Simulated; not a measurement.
KCuO2, a database entry at a rescaled volume

```
K Cu O
1.0
     4.39951    0.00000    0.00000
     2.19976   -5.91467    0.00000
     0.00000    0.00000   -5.45660
K Cu O
2 2 4
Cartesian
  2.1998 -2.3659 -4.0925
  4.3995 -3.5488 -1.3642
  0.0000 0.0000 -4.0925
  0.0000 0.0000 -1.3642
  2.1998 -4.6608 0.0000
  4.3995 -1.2539 -2.7283
  4.3995 -1.2539 0.0000
  2.1998 -4.6608 -2.7283
```

The numbers come from plane-wave PAW DFT: PBE, no spin polarisation, 420 eV, 8×8×6 Γ-centred k points, fermi-dirac occupations (width 0.1 eV). Nothing was relaxed.

Q: What is the character of the valence top and the conduction bottom?

A: Within 0.7 eV of the edges, the states project mainly on O p (67 %) and Cu d (30 %) below the gap and on O p (59 %) and Cu d (36 %) above it.

Q: Where is the largest force?

A: The largest is on O5 (and as large on other atoms): 0.41 eV/Å, components (0.00, -0.38, -0.16). It makes 71° with the line to a nearest neighbour, Cu3 at 1.85 Å.

Q: Is it stable against the elements?

A: -1.01 eV an atom against the elements' usual phases (free molecules for gases, crystals otherwise, with no correction for O₂ or N₂), so it is bound against them; other compounds may still compete. Relaxing would lower it.

Q: What do density and ELF say about some of the short contacts?

A: Cu–O at 1.85 Å: least valence density 0.84 e/Å³ and ELF 0.30 there. K–O at 2.67 Å: least valence density 0.13 e/Å³ and ELF 0.04 there, a closed-shell (ionic or weak) contact. Both are smooth PAW fields, read partly inside the augmentation spheres.

Q: How is the charge shared?

A: Bader charges in e: K +0.84, Cu +1.13, O -0.99. In the mean Cu gives up most and O takes most.

Q: What does the stress say?

A: The pressure is -0.3 GPa (compression positive), so with the atoms held at these fractions the cell is close to zero pressure. The principal stresses -1.6, -0.3, 1.0 GPa differ, so its shape would change too.

Q: What is the band gap?

A: The gap is 0.79 eV, indirect (the least direct gap found is 1.17 eV).

Origin: a database entry at a rescaled volume.

Cost: the run behind this (8 atoms in its input) needed 81 s (wall time) on one thread (processor not recorded). The program was a development build.
